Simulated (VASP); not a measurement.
HgS, 2 atoms in the cell. The cell holds a wire with vacuum, 2 atoms: a = 9.000 Å, b = 9.300 Å, c = 4.692 Å, α = 90.00°, β = 90.00°, γ = 90.00°. 

| Item | Value |
| --- | --- |
| Program | VASP 6.6.1 |
| Task | single point |
| Functional | PBE |
| Potentials or basis | VASP PAW PBE potentials, release 64 (Hg, S) |
| Cutoff | 520 eV |
| k mesh | 1 × 1 × 14 |
| Occupations | gaussian, width 0.05 eV |
| Spin | collinear spin, typed start |
| Starting moments | [0.5, 0.5] μB |
| Dipole correction | no |
| Further INCAR settings | ALGO = Normal; EDIFF = 1e-06; NBANDS = 20 |

Potentials or basis: VASP PAW PBE potentials, release 64 (Hg, S).

Command:

```bash
$ cat potpaw_PBE.64/Hg/POTCAR potpaw_PBE.64/S/POTCAR > POTCAR
$ mpirun -np 1 vasp_std > vasp.out
```

Hardware: 1 thread of Intel(R) Xeon(R) Platinum 8559C (Emerald Rapids), on a shared host.

Q: Estimate the wall time of this run.

A: It took 110 s on 1 thread of Intel(R) Xeon(R) Platinum 8559C (Emerald Rapids) (shared host), peak memory 0.59 GiB. Counts: scf iterations 24, k points 8.
